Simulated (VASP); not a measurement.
Write the native input for VASP 6.6.1 that does the following.

| Property | Result |
| --- | --- |
| Task | single point |
| Functional | PBE |
| Potentials or basis | VASP PAW PBE potentials, release 64 (Ir, Sr_sv) |
| Cutoff | 520 eV |
| k mesh | 6 × 6 × 6 |
| Occupations | fermi-dirac, width 0.05 eV |
| Spin | no spin polarisation |
| Further INCAR settings | ALGO = Normal; EDIFF = 1e-07; NBANDS = 37 |

The structure of SrIr2 lies in POSCAR:

```
SrIr2
1.0
    0.0000000000      3.8500000000      3.8500000000
    3.8500000000      0.0000000000      3.8500000000
    3.8500000000      3.8500000000      0.0000000000
Ir Sr
4 2
Direct
    0.1259570000      0.6244760000      0.1193750000
    0.1224640000      0.1280900000      0.6243080000
    0.6347620000      0.1219160000      0.1209410000
    0.1218380000      0.1237310000      0.1353440000
    0.7519280000      0.7397400000      0.7595460000
    0.5089090000      0.4924030000      0.5031540000
```

The cell isn't the ideal one: atoms moved at random, drawn with an rms of 0.05 Å.

The input as run:

INCAR

```
SYSTEM = SrIr2
PREC = Accurate
ENCUT = 520
EDIFF = 1E-7
ISMEAR = -1
SIGMA = 0.05
LREAL = .False.
LASPH = .True.
NELM = 100
ALGO = Normal
ISIF = 2
LWAVE = .False.
LCHARG = .False.
GGA = PE
NBANDS = 37
```

KPOINTS

```
Automatic mesh
0
Gamma
  6 6 6
  0 0 0
```

Potentials or basis: VASP PAW PBE potentials, release 64 (Ir, Sr_sv).

Run with:

```console
$ cat potpaw_PBE.64/Ir/POTCAR potpaw_PBE.64/Sr_sv/POTCAR > POTCAR
$ mpirun -np 1 vasp_std > vasp.out
```

Results of the run:

The pressure is 3.3 GPa. The largest force is 0.387 eV/Å. The band gap on the k mesh is none (metal or under the smearing width).

Run time: 9.2 min on 1 thread of Intel(R) Xeon(R) Platinum 8488C (Sapphire Rapids), with other jobs on the host, peak memory 0.52 GiB.
